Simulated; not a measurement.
**What moves the field gradients of Ca2Ta2O7?**

Cell of run 1: a computed structure from the Materials Project (it need not be an observed phase).

Space group Fd-3m:1 (No. 227); a = 10.4488 Å.

```
site  Wyckoff  site symmetry       x       y       z
  Ca      16d           .-3m  0.3750  0.3750  0.6250
  Ta      16c           .-3m  0.3750  0.3750  0.1250
  O9      48f           2.mm  0.5000  0.3076  0.0000
 O17       8b           -43m  0.0000  0.0000  0.5000
```

One atom of each set is listed; the run and its k-mesh use a cell of 22 atoms with edges of 7.39, 7.39, 7.39 Å.

All runs are DFT with the program (plane waves and PAW, scalar-relativistic unless spin–orbit coupling is named, Γ-centred meshes, Fermi–Dirac smearing where given) in this cell.

Run 1: PBE, atoms as given; 420 eV, 4×4×4 k-points, smearing 0.02 eV.
Run 2: r2SCAN, atoms as given; 500 eV, 4×4×4 k-points, smearing 0.02 eV.
Run 3: LDA, atoms as given; 420 eV, 4×4×4 k-points, smearing 0.02 eV.

| run | Ca V_zz (η) | Ta V_zz (η) | O9 V_zz (η) |
| --- | --- | --- | --- |
| 1 | -8.86 (0.00) | 6.42 (0.00) | 0.72 (0.75) |
| 2 | -9.03 (0.00) | 6.50 (0.00) | 0.89 (0.67) |
| 3 | ? | ? | ? |

V_zz in 10²¹ V/m²; 3 of the 4 sets of like atoms are followed.

Question: Estimate the row of run 3.

Answer: Ca: -8.98 (0.00); Ta: 6.47 (0.00); O9: -0.43 (0.88). It lies nearest to run 1, from whose tensors on these sites it differs by 0.32 at most (largest principal value of the difference, on O9). On some sites the largest principal value moves to another axis from run to run, and the sign of V_zz can flip with it.

Without spin–orbit coupling the gradients at and beside Ta can be off by some per cent, at some sites by more. With these PAW files V_zz is typically within 2 to 3 % of all-electron values, but misses above 10 % occur on Ta. The cell isn't the equilibrium one in run 3 (calculated pressure -7 GPa), and the entry's cell may itself be off.

Time and hardware: 3 timed runs behind this (inputs of 22 atoms) took 14 to 27 s of wall time each, on one thread of Intel Xeon 6975P-C (Granite Rapids). Launch command: `dft run input.yaml --threads 1 --pin off --max-ram 2560MiB --backend cpu --events-out ev --progress --plain --runs-dir out`. The hosts were shared, so the times are rough. The program was a development build.
